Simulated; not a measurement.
**RuS2 — ³³S NMR of the central transition**

Cell: a Materials Project structure (computed, not necessarily an observed phase).

```cif
data_RuS2
_symmetry_space_group_name_H-M 'Pa-3'
_symmetry_Int_Tables_number 205
_cell_length_a 5.6306
_cell_length_b 5.6306
_cell_length_c 5.6306
_cell_angle_alpha 90.000
_cell_angle_beta 90.000
_cell_angle_gamma 90.000
loop_
_atom_site_label
_atom_site_type_symbol
_atom_site_symmetry_multiplicity
_atom_site_Wyckoff_symbol
_atom_site_fract_x
_atom_site_fract_y
_atom_site_fract_z
Ru Ru 4 a 0.0000 0.5000 0.5000
S S 8 c 0.3882 0.1118 0.8882
```

One atom of each set is listed.

All values are calculated (DFT, PBE, plane waves and PAW, scalar-relativistic, collinear spin, 420 eV cutoff, Γ-centred 5×5×5 k-points, Fermi–Dirac smearing 0.02 eV), not measured. Start moments as typed (μB): 2 on each Ru, none on the rest.

³³S has I = 3/2 and Q = -69.40 mb (Pyykkö 2018); at 16.4 T its Larmor frequency is ν₀ = 53.7 MHz. Only the quadrupole interaction is simulated: positions count from each site's isotropic chemical shift, and shift anisotropy, dipolar and J coupling are left out.

Simulated pattern of one S site (static powder, Gaussian broadening 80 kHz):

(offset (kHz), height): (-1012.4, 6), (-942.1, 79), (-871.8, 100), (-801.5, 65), (-731.1, 51), (-660.8, 45), (-590.5, 41), (-520.2, 38), (-449.8, 36), (-379.5, 35), (-309.2, 34), (-238.9, 33), (-168.5, 33), (-98.2, 32), (-27.9, 31), (42.4, 27), (112.8, 27), (183.1, 29), (253.4, 32), (323.7, 36), (394.1, 46), (464.4, 71), (534.7, 56), (605.0, 4)

**Question.** Which |C_Q| and η does the pattern imply?

**Answer.** The pattern spans 1455 kHz before broadening and its centre of gravity is at -279 kHz, which fixes P_Q; the places of the horns and steps fix η. That gives P_Q = 24.5 MHz, |C_Q| = 24.5 MHz and η = 0.00. The sign of C_Q can't be read from the pattern.

An axis of threefold or higher order runs through S, so V_zz lies along it and η is zero. The structure holds S–S bonds (2.18 Å).

With ν_Q/ν₀ up to 0.23, terms beyond second order are no longer negligible.

Without spin–orbit coupling (the program notes it for Ru) the gradients can shift by some per cent, and by up to a factor of two, as the program warns. The start moments die out, and the run ends without spin.

The run behind this (12 atoms in its input) took 15 s of wall time on one thread of Intel Xeon 6975P-C (Granite Rapids). Launch command: `dft run input.yaml --threads 1 --pin off --max-ram 3072MiB --backend cpu --events-out ev --progress --plain --runs-dir out`. The host was shared with other jobs. The program was a development build.
